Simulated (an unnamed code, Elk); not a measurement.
**CdTe: Kohn–Sham core eigenvalues**

```
Cd Te
1.0
     4.63327    0.00000    0.00000
    -2.31663    4.01253    0.00000
     0.00000    0.00000    7.60243
Cd Te
2 2
Direct
  0.33333 0.66667 0.00036
  0.66667 0.33333 0.50036
  0.33333 0.66667 0.37464
  0.66667 0.33333 0.87464
```

Atom numbers follow the list: Cd1, Cd2, Te3, Te4.

The cell is the one relaxed in the Materials Project (mp-12779), not relaxed further here; entries there can be hypothetical.

Computed with DFT, PBE, all-electron APW+lo, Dirac cores, scalar-relativistic bands (Elk 11.2.3 with local patches).

The runs use a Γ-centred 7×7×4 k mesh, Fermi–Dirac smearing of 0.0272 eV, R·Kmax = 8 on the mean sphere radius, lmax = 10, no spin polarisation; the unnamed code's LAPW agrees with Elk's plain run of this crystal within 0.15 eV in the gap (where the two part, Elk's levels and gaps are left out).

Levels are Kohn–Sham eigenvalues in eV below the valence-band top. Cores are solved by the Dirac equation on point nuclei, without Breit or QED terms; the bands are scalar-relativistic. These are initial-state values: measured binding energies are usually larger (except deep s levels of the heaviest atoms), while splittings and shifts carry over better.

Cd1 (sphere radius 2.47 bohr, 46.34 e inside): 1s 26506.3, 2s 3931.0, 2p1/2 3659.2, 2p3/2 3466.7, 3s 729.64, 3p1/2 620.74, 3p3/2 586.37, 3d3/2 393.72, 3d5/2 386.74, 4s 102.06
Te3 (sphere radius 2.47 bohr, 49.61 e inside): 1s 31601.4, 2s 4839.8, 2p1/2 4534.0, 2p3/2 4259.5, 3s 958.62, 3p1/2 832.93, 3p3/2 781.77, 3d3/2 560.16, 3d5/2 549.47, 4s 158.55, 4p1/2 115.37, 4p3/2 105.66

Problem. What are the spin–orbit splittings of the core shells of Cd1?

Solution. 2p 192.5 eV, 3p 34.4 eV, 3d 7.0 eV.

Shifts from these values (positive: deeper below the valence-band top) under changes of the run:

| change | Cd1 1s (eV) | Cd1 4s (eV) | Te3 1s (eV) | Te3 4p3/2 (eV) |
| --- | --- | --- | --- | --- |
| volume scaled by 0.94 | +0.12 | +0.15 | +0.11 | +0.13 |
| volume scaled by 0.98 | +0.04 | +0.05 | +0.03 | +0.04 |
| volume scaled by 1.01 | -0.02 | -0.02 | -0.02 | -0.02 |
| volume scaled by 1.04 | -0.06 | -0.08 | -0.06 | -0.07 |
| volume scaled by 0.96 | +0.08 | +0.09 | +0.07 | +0.08 |
| volume scaled by 0.99 | +0.02 | +0.02 | +0.02 | +0.02 |
| volume scaled by 1.02 | -0.03 | -0.04 | -0.03 | -0.04 |
| volume scaled by 1.06 | -0.09 | -0.11 | -0.08 | -0.10 |

Wall-clock with 4 atoms in the input: unnamed code, 3.1 min, on one thread of Arm Neoverse processors (where recorded). Some hosts were shared, and the unnamed code was a development build.
